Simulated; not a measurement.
**NbRu: enthalpy against pressure**

NbRu, Pm-3m, a = 3.159 Å. The structure is a COD entry; whether it is the stable form wasn't checked. The program: r2SCAN, PAW, 500 eV, Γ-centred 14×14×14 mesh on 2 atoms, Gaussian smearing 0.10 eV; no spin polarisation. Cell and atoms are relaxed at each pressure, and no other structure is tried, so the rows at high pressure may lie past a change of phase. y is the enthalpy over the state at zero pressure; there V0 = 15.758 Å³/atom. The pressures are the targets, met within 0.02 GPa.

| P (GPa) | y (eV/atom) |
| --- | --- |
| -3.0 | -0.2968 |
| 0.0 | 0.0000 |
| 3.0 | 0.2932 |
| 8.0 | ? |
| 15.0 | 1.4343 |
| 30.0 | 2.8002 |
| 60.0 | 5.3770 |

Task: Fit y = c1 P + c2 P² + c3 P³ to the other rows, say what c1 and c2 mean, and predict the missing value.

Result: Least squares on the rows shown. y = 0.098241 P − 0.00018325 P² + 6.5867×10⁻⁷ P³. Since dH/dP = V, c1 is V0: 0.098241 eV/GPa × 160.2 = 15.738 Å³ against 15.758; c2 = −V0/(2B0) gives B0 = 268 GPa, where a Birch–Murnaghan fit to the volumes of the same runs (not shown) gives 248 GPa: a cubic over this range folds the higher terms into c2. At P = 8.0 the fit asked for gives 0.7745 eV/atom. The run gave 0.7745 eV/atom, the same to the digits shown.

Run times: 7 of the runs behind this (inputs of 2 atoms) needed 36 to 51 s of wall time each (median 38 s), on one thread of Arm Neoverse V1. For example: r2SCAN cell relaxation, 50 s. Launch command: `dft run input.yaml --threads 1 --pin off --max-ram 2560MiB --backend cpu --events-out ev --progress --plain --runs-dir out`. The hosts were shared, and the program was a development build.
